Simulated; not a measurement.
## Ni: the effect of Hubbard term

Crystal: Ni.

```
Ni
1.0
     0.00000    1.73757    1.73757
     1.73757    0.00000    1.73757
     1.73757    1.73757    0.00000
Ni
1
Cartesian
  0.0000 0.0000 0.0000
```

Alike in all runs:

- Program: an electronic-structure code
- Task: density of states
- Functional: PBEsol
- Potentials or basis: all-electron LAPW, scalar-relativistic
- Cutoff: 320 eV (chosen from the basis error)
- Basis error allowed: 0.001 eV/atom
- k mesh: 13 × 13 × 13
- Occupations: fermi-dirac, width 0.05 eV
- Spin: collinear spin, ferromagnetic start
- Starting moments: [1.0] μB

**Question.** One run gave: pressure 33.4 GPa; moment 0.95 μB. Which Hubbard term did it use?
A. Ni d U = 8 eV
B. Ni d U = 2 eV
C. none

**Answer.** A.

```tsv
Hubbard term	pressure (GPa)	moment (μB)
none	-2.4	0.63
Ni d U = 2 eV	-2.4	0.63
Ni d U = 8 eV	33.4	0.95
```

Caveats: the magnetic state may not be the lowest (some runs); U is the effective U less J, on atomic orbitals that reach past the spheres (some runs); the U is typed as a test and isn't derived for this compound (some runs); the pressure on the cell as given is tens of GPa (some runs).

Runs at the PBE level aren't shown here.

Timing: 3 timed runs behind this took 8.4 s to 2.6 min of wall time each, on 2 threads of AMD EPYC 7R43 (Zen 3). Launch command: `dft run input.yaml --threads 2 --pin off --max-ram 6144MiB --backend cpu --events-out ev --progress --plain --runs-dir out`. The hosts were shared with other jobs. The program was a development build.
